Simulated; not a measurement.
SbAs: energy from the work of forces and stress

```yaml
crystal:
  lattice:
    - [2.03271, 1.17359, 3.71659]
    - [-2.03271, 1.17359, 3.71659]
    - [0.00000, -2.34718, 3.71659]
  atoms:
    - { symbol: Sb, position: [0.22910, 0.22910, 0.22910] }
    - { symbol: As, position: [0.77090, 0.77090, 0.77090] }
```

The calculation used DFT PBEsol, scalar-relativistic, plane waves, PAW.

Settings: cutoff 420 eV, Γ-centred mesh 12×12×12 on the computed 2-atom cell, Gaussian smearing of 0.10 eV; no spin polarisation.

At the start the stress (GPa, compression positive, xx yy zz yz xz xy) is -1.43 -1.43 -2.17 0.00 0.00 0.00 and the forces (eV/Å) are Sb1 (0.00, 0.00, 0.11); As2 (0.00, 0.00, -0.11). Each variant moves atoms by u and then strains the cell by ε, so an atom ends at (r + u)(1 + ε); shears are tensor components, each standing twice in ε. The starting volume is 53.20 Å³.

Variant 1: strain (xx yy zz yz xz xy, %) 3.28 3.28 -2.72 0.00 0.00 0.00, moves (Å) Sb1 (0.000, 0.000, -0.030); As2 (0.000, 0.000, 0.030). There the stress is -4.37 -4.37 -1.63 0.00 0.00 0.00 GPa and the forces (eV/Å) are Sb1 (0.00, 0.00, 0.35); As2 (0.00, 0.00, -0.35).

Variant 2: strain (xx yy zz yz xz xy, %) 4.07 4.07 5.57 0.00 0.00 0.00, moves (Å) Sb1 (0.000, 0.000, 0.150); As2 (0.000, 0.000, -0.150). There the stress is -8.75 -8.75 -13.14 0.00 0.00 0.00 GPa and the forces (eV/Å) are Sb1 (0.00, 0.00, -1.04); As2 (0.00, 0.00, 1.04).

Variant 3: strain (xx yy zz yz xz xy, %) -0.16 -0.16 -6.16 0.00 0.00 0.00, moves (Å) Sb1 (0.000, 0.000, -0.150); As2 (0.000, 0.000, 0.150). There the stress is 9.76 9.76 5.81 0.00 0.00 0.00 GPa and the forces (eV/Å) are Sb1 (0.00, 0.00, 2.43); As2 (0.00, 0.00, -2.43).

Variant 4: strain (xx yy zz yz xz xy, %) 1.52 -0.52 5.00 -1.04 0.70 -1.27, moves (Å) Sb1 (-0.020, 0.055, 0.011); As2 (0.020, -0.055, -0.011). There the stress is -4.65 -3.38 -5.55 -0.35 -0.37 0.90 GPa and the forces (eV/Å) are Sb1 (0.00, -0.17, -0.45); As2 (0.00, 0.17, 0.45).

**Question.** Estimate each change of free energy from forces and stresses by the trapezoid rule along the path (r + tu)(1 + tε), t from 0 to 1, and compare with the computed change.

**Answer.** The derivative of the energy along the path is −F·u(1 + tε) for the atoms and −V σ(1 + tε)⁻¹ : ε for the cell, with F, σ and V taken at t (σ positive in compression; 1 eV/Å³ = 160.2 GPa). Averaging t = 0 and t = 1 gives, in meV per atom:
```
variant work on atoms work on cell sum computed
      1            6.7          22.8   29.6      30.1
      2           74.2         150.3  224.5     281.7
      3          179.0          20.5  199.5     216.9
      4            6.5          39.6   46.1      47.5
```

The rule is exact for a quadratic energy surface and overshoots a term ct³ by c/2, so the difference between the last two columns measures the net anharmonic part along the path (terms of opposite sign can cancel, and the finite basis adds a little): 2 to 20 % here. The largest difference belongs to a path far outside the harmonic range.

Run times: 5 timed runs behind this (PBEsol single point; inputs of 2 atoms) needed 12 to 54 s of wall time each (median 13 s), on one thread (processor not recorded). The program was a development build.
